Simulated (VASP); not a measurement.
# NbRh3 (Pm-3m) in VASP: single point with r2SCAN

Aim: the single point of NbRh3 with r2SCAN.

All numbers are computed with VASP 6.6.1; they aren't measurements. Logs are shortened: lines on timing, memory, paths and dates and some standing lists are left out, and cuts for length are marked.

## (1) The structure

The structure is cubic, space group Pm-3m (No. 221). Conventional cell: a = 3.867 Å, b = 3.867 Å, c = 3.867 Å, α = 90.00°, β = 90.00°, γ = 90.00°. Nb (site symmetry m-3m) has 12 Rh at 2.73 Å as nearest neighbours. Rh (site symmetry 4/mmm) has 4 Nb at 2.73 Å and 8 Rh at 2.73 Å as nearest neighbours.

The cell comes from a database or a generator and needn't be the stable form of this composition.

## (2) Single point, r2SCAN

Input file POSCAR:

```
NbRh3
1.0
    3.8666870582      0.0000000000      0.0000000000
    0.0000000000      3.8666870582      0.0000000000
    0.0000000000      0.0000000000      3.8666870582
Nb Rh
1 3
Direct
    0.0000000000      0.0000000000      0.0000000000
    0.0000000000      0.5000000000      0.5000000000
    0.5000000000      0.5000000000      0.0000000000
    0.5000000000      0.0000000000      0.5000000000
```

Input file INCAR.step1:

```
  ALGO = Normal
  EDIFF = 1E-4
  ENCUT = 520
  GGA = PE
  ISMEAR = 0
  LASPH = True
  LCHARG = False
  LREAL = False
  LWAVE = True
  NBANDS = 37
  NELM = 100
  PREC = Accurate
  SIGMA = 0.1
```

Input file INCAR.step2:

```
  ALGO = Normal
  EDIFF = 1E-6
  ENCUT = 520
  ISIF = 2
  ISMEAR = 0
  ISTART = 1
  LASPH = True
  LCHARG = True
  LELF = True
  LMIXTAU = True
  LREAL = False
  LVHAR = True
  LWAVE = False
  METAGGA = R2SCAN
  NBANDS = 37
  NELM = 100
  PREC = Accurate
  SIGMA = 0.1
```

Input file KPOINTS:

```
k-points
0
Gamma
  12 12 12
```

Potentials or basis: VASP PAW PBE potentials, release 64 (Nb_sv, Rh_pv).

Started as:

```
$ cat potpaw_PBE.64/Nb_sv/POTCAR potpaw_PBE.64/Rh_pv/POTCAR > POTCAR
$ cp INCAR.step1 INCAR
$ mpirun -np 1 vasp_std > vasp.out
$ cp INCAR.step2 INCAR
$ mpirun -np 1 vasp_std > vasp.out
```

OUTCAR:

```text
EDIFF = 1E-6
   ENCUT = 520
   ISIF = 2
   ISMEAR = 0
   ISTART = 1
   LASPH = True
   LREAL = False
   METAGGA = R2SCAN
   NELM = 100
   PREC = Accurate

 ion  position               nearest neighbor table
   1  0.000  0.000  0.000-   2 2.73   3 2.73   4 2.73   2 2.73   4 2.73   2 2.73   3 2.73   2 2.73
                             3 2.73   4 2.73   4 2.73   3 2.73
   2  0.000  0.500  0.500-   1 2.73   3 2.73   4 2.73   1 2.73   3 2.73   1 2.73   4 2.73   1 2.73
                             3 2.73   4 2.73   3 2.73   4 2.73
   3  0.500  0.500  0.000-   1 2.73   2 2.73   4 2.73   2 2.73   4 2.73   1 2.73   4 2.73   4 2.73
                             1 2.73   2 2.73   2 2.73   1 2.73
   4  0.500  0.000  0.500-   1 2.73   2 2.73   3 2.73   1 2.73   3 2.73   2 2.73   3 2.73   3 2.73
                             1 2.73   2 2.73   1 2.73   2 2.73

  LATTYP: Found a simple cubic cell.
 ALAT       =     3.8666870582

  Lattice vectors:

 A1 = (   3.8666870582,   0.0000000000,   0.0000000000)
 A2 = (   0.0000000000,   3.8666870582,   0.0000000000)
 A3 = (   0.0000000000,   0.0000000000,   3.8666870582)

Analysis of symmetry for initial positions (statically):
=====================================================================
 Subroutine PRICEL returns:
 Original cell was already a primitive cell.

 Routine SETGRP: Setting up the symmetry group for a
 simple cubic supercell.

 Subroutine GETGRP returns: Found 48 space group operations
 (whereof 48 operations were pure point group operations)
 out of a pool of 48 trial point group operations.

The static configuration has the point symmetry O_h .

Analysis of symmetry for dynamics (positions and initial velocities):
=====================================================================
 Subroutine PRICEL returns:
 Original cell was already a primitive cell.

 Routine SETGRP: Setting up the symmetry group for a
 simple cubic supercell.

 Subroutine GETGRP returns: Found 48 space group operations
 (whereof 48 operations were pure point group operations)
 out of a pool of 48 trial point group operations.

The dynamic configuration has the point symmetry O_h .

 Subroutine INISYM returns: Found 48 space group operations
 (whereof 48 operations are pure point group operations),
 and found     1 'primitive' translations

----------------------------------------------------------------------------------------

                                     Primitive cell

[... 95 lines left out ...]
   LREAL  =      F    real-space projection
   EDIFFG = 0.1E-04   stopping-criterion for IOM
   NSW    =      0    number of steps for IOM
   IBRION =     -1    ionic relax: 0-MD 1-quasi-New 2-CG
   NFREE  =      0    steps in history (QN), initial steepest desc. (CG)
   ISIF   =      2    stress and relaxation
   ISYM   =      2    0-nonsym 1-usesym 2-fastsym
   POTIM  = 0.5000    time-step for ionic-motion
   TEBEG  =    0.0;   TEEND  =   0.0 temperature during run
   PSTRESS=    0.0 pullay stress
   NELECT =      58.0000    total number of electrons
   NUPDOWN=      -1.0000    fix difference up-down
   EMIN   =  10.00;   EMAX   =-10.00  energy-range for DOS
   EFERMI =   0.00;   METHOD = LEGACY
   ISMEAR =     0;   SIGMA  =   0.10  broadening in eV -4-tet -1-fermi 0-gaus
   EFERMI_NEDOS =   21; number of points for ismear=-14 and -15
   IALGO  =     38    algorithm
   IMIX   =      4    mixing-type and parameters
     AMIX     =   0.40;   BMIX     =  1.00
     AMIX_MAG =   1.60;   BMIX_MAG =  1.00
  volume/ion in A,a.u.               =      14.45        97.53
  Fermi-wavevector in a.u.,A,eV,Ry     =   1.638872  3.097020 36.543925  2.685903
  Thomas-Fermi vector in A             =   2.729773
   LORBIT       =      0    0 simple, 1 ext, 2 COOP (PROOUT), +10 PAW based schemes
   METAGGA = R2SCAN    functional components
   LHFCALC =     F    Hartree Fock is set to
   AEXX    =    0.0000 exact exchange contribution
   IVDW    =     0    specifies the selected vdW correction
   LEPSILON=     F    determine dielectric tensor
   LRPA    =     F    only Hartree local field effects (RPA)
 non-spin polarized calculation
 Gauss-broadening in eV      SIGMA  =   0.10
  energy-cutoff  :      520.00
  volume of cell :       57.81
 maximum number of plane-waves:      1596
 NGX is ok and might be reduce to    30
   NGX = 15   NGY = 15   NGZ = 15

 number of electron      58.0000039 magnetization

 Free energy of the ion-electron system (eV)
  ---------------------------------------------------
  ext. energy  EPLUGINS =         0.00000000
  ---------------------------------------------------
  free energy    TOTEN  =       -99.56637491 eV

  energy without entropy =      -99.55571387  energy(sigma->0) =      -99.56104439

 E-fermi :  12.0704     XC(G=0): -14.9283

 val. band max:       12.0659152372   @ k =   0.2500   0.1667   0.0833
 cond. band min:      12.0789668103   @ k =   0.2500   0.2500   0.0000
 fundamental gap:      0.0130515731
 Fermi energy:        12.0704148225

 k-point     1 :       0.0000    0.0000    0.0000
  band No.  band energies     occupation
      1     -45.2704      2.00000
      2     -36.1074      2.00000
      3     -36.1074      2.00000
      4     -36.1074      2.00000
      5     -35.8593      2.00000
      6     -35.8593      2.00000
[... 949 lines left out ...]
     36      17.9250      0.00000
     37      19.0928      0.00000

 [... further k-points ...]

------------------------ aborting loop because EDIFF is reached ----------------------------------------

  FORCE on cell =-STRESS in cart. coord.  units (eV):
  Direction    XX          YY          ZZ          XY          YZ          ZX
  --------------------------------------------------------------------------------------
  -------------------------------------------------------------------------------------
  Total        0.2412346      0.2412346      0.2412346     -0.0000000      0.0000000      0.0000000
  in kB        6.6854866      6.6854866      6.6854866     -0.0000000      0.0000000      0.0000000
  external PRESSURE =       6.6854866 kB  Pullay stress =       0.0000000 kB

 VOLUME and BASIS-vectors are now :
 -----------------------------------------------------------------------------
  energy-cutoff  :      520.00
  volume of cell :       57.81
      direct lattice vectors                 reciprocal lattice vectors
     3.866687058  0.000000000  0.000000000     0.258619326  0.000000000  0.000000000
     0.000000000  3.866687058  0.000000000     0.000000000  0.258619326  0.000000000
     0.000000000  0.000000000  3.866687058     0.000000000  0.000000000  0.258619326

 POSITION                                       TOTAL-FORCE (eV/Angst)
 -----------------------------------------------------------------------------------
      0.00000      0.00000      0.00000         0.000000      0.000000      0.000000
      0.00000      1.93334      1.93334         0.000000      0.000000      0.000000
      1.93334      1.93334      0.00000         0.000000      0.000000      0.000000
      1.93334      0.00000      1.93334         0.000000      0.000000      0.000000
 -----------------------------------------------------------------------------------
    total drift:                                0.000000      0.000000     -0.000000

  FREE ENERGIE OF THE ION-ELECTRON SYSTEM (eV)
  ---------------------------------------------------
  free  energy   TOTEN  =       -99.5663749058 eV

  energy  without entropy=      -99.5557138682  energy(sigma->0) =      -99.56104439
```

OUTCAR.step1:

```text
EDIFF = 1E-4
   ENCUT = 520
   GGA = PE
   ISMEAR = 0
[... 1194 lines left out ...]
      0.00000      0.00000      0.00000         0.000000      0.000000      0.000000
      0.00000      1.93334      1.93334         0.000000      0.000000      0.000000
      1.93334      1.93334      0.00000         0.000000      0.000000      0.000000
      1.93334      0.00000      1.93334         0.000000      0.000000      0.000000
 -----------------------------------------------------------------------------------
    total drift:                                0.000000      0.000000     -0.000000

  FREE ENERGIE OF THE ION-ELECTRON SYSTEM (eV)
  ---------------------------------------------------
  free  energy   TOTEN  =       -34.1213770435 eV

  energy  without entropy=      -34.1103972131  energy(sigma->0) =      -34.11588713
```

OSZICAR.step1:

```text
N       E                     dE             d eps       ncg     rms          rms(c)
DAV:   1     0.763110531506E+03    0.76311E+03   -0.35165E+04  6216   0.179E+03
DAV:   2    -0.380102652679E+01   -0.76691E+03   -0.75065E+03  6481   0.607E+02
DAV:   3    -0.346993159591E+02   -0.30898E+02   -0.29312E+02  8832   0.122E+02
DAV:   4    -0.362621530718E+02   -0.15628E+01   -0.15494E+01  8900   0.224E+01
DAV:   5    -0.363074528194E+02   -0.45300E-01   -0.45254E-01  8832   0.339E+00    0.171E+01
DAV:   6    -0.342625495403E+02    0.20449E+01   -0.46317E+00  8338   0.164E+01    0.574E+00
DAV:   7    -0.341243166522E+02    0.13823E+00   -0.92615E-01 10281   0.610E+00    0.215E+00
DAV:   8    -0.341231968964E+02    0.11198E-02   -0.48384E-02  8103   0.137E+00    0.137E+00
DAV:   9    -0.341220371003E+02    0.11598E-02   -0.34443E-02  6421   0.155E+00    0.153E-01
DAV:  10    -0.341213408793E+02    0.69622E-03   -0.46280E-03  9867   0.498E-01    0.101E-01
DAV:  11    -0.341213770435E+02   -0.36164E-04   -0.15462E-04  4841   0.881E-02
   1 F= -.34121377E+02 E0= -.34115887E+02  d E =-.109798E-01
```

Wall time 10 min (1 thread of Intel Xeon Platinum 8375C at 2.90GHz (Ice Lake), shared host); peak memory 0.28 GiB.

Results:

```
Free energy            : -99.5664 eV
Pressure               : 0.7 GPa
Band gap on the k mesh : none (metal or under the smearing width)
```

Levels at points of the mesh, in eV from the Fermi level:
```tsv
k point	band 26	band 27	band 28	band 29	band 30	band 31	band 32	band 33
(0.00, 0.00, 0.00)	0.44	1.01	1.01	1.01	2.81	2.81	3.65	3.65
(0.50, 0.00, 0.00)	-1.48	-1.48	-1.38	-0.32	0.46	0.46	1.02	1.56
(0.50, 0.50, 0.00)	-2.00	-1.90	-1.90	-1.33	-1.01	1.05	1.05	1.29
(0.50, 0.50, 0.50)	0.55	0.55	0.55	0.85	1.15	1.15	1.15	2.52
```

Caveat: the PAW data sets were made with another functional, which shifts forces and pressure a little.
